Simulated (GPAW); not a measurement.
Crystal: NaCl.

```
Cl Na
1.0
     3.50219    0.00000    0.00000
     0.00000    3.50219    0.00000
     0.00000    0.00000    3.50219
Cl Na
1 1
Cartesian
  1.7511 1.7511 1.7511
  0.0000 0.0000 0.0000
```

Measurements of this composition are mostly on another form, of space group No. 225.

| Property | Result |
| --- | --- |
| Program | GPAW 26.7.0 |
| Task | relaxation of cell and atoms |
| Functional | BLYP |
| Potentials or basis | PAW data sets generated in the run's folder for this functional |
| Cutoff | 800 eV |
| Basis | pw |
| k mesh | 8 × 8 × 8 |
| Occupations | fermi-dirac, width 0.05 eV |
| Spin | no spin polarisation |

At the start: pressure 1.2 GPa; volume 21.48 Å³/atom.

**Question.** How do energy, volume and symmetry change on relaxing?

**Answer.** Over 3 steps the energy falls by 3.9 meV/atom and the volume is 22.45 Å³/atom (+4.5 %); space group Pm-3m (No. 221, to 0.05 Å).

The path:
```csv
step,energy change (eV),largest force (eV/Å),pressure (GPa),volume (Å³)
1,0.0000,0.0000,1.22,42.96
2,-0.0011,0.0000,1.12,43.11
3,-0.0078,0.0000,0.06,44.90
```

Final structure:
```cif
data_structure
_symmetry_space_group_name_H-M 'P 1'
_symmetry_Int_Tables_number 1
_cell_length_a 3.5542
_cell_length_b 3.5542
_cell_length_c 3.5542
_cell_angle_alpha 90.000
_cell_angle_beta 90.000
_cell_angle_gamma 90.000
_cell_volume 44.90
loop_
_atom_site_label
_atom_site_type_symbol
_atom_site_fract_x
_atom_site_fract_y
_atom_site_fract_z
_atom_site_occupancy
Cl1 Cl 0.50000 0.50000 0.50000 1
Na1 Na 0.00000 0.00000 0.00000 1
```

Caveat: the real-space grid changes only in steps as the cell moves.

The BLYP cell relaxation behind this (2 atoms in its input) took 47 s of wall time on one thread of Arm Neoverse V1. The host was shared with other jobs, which can slow a run.
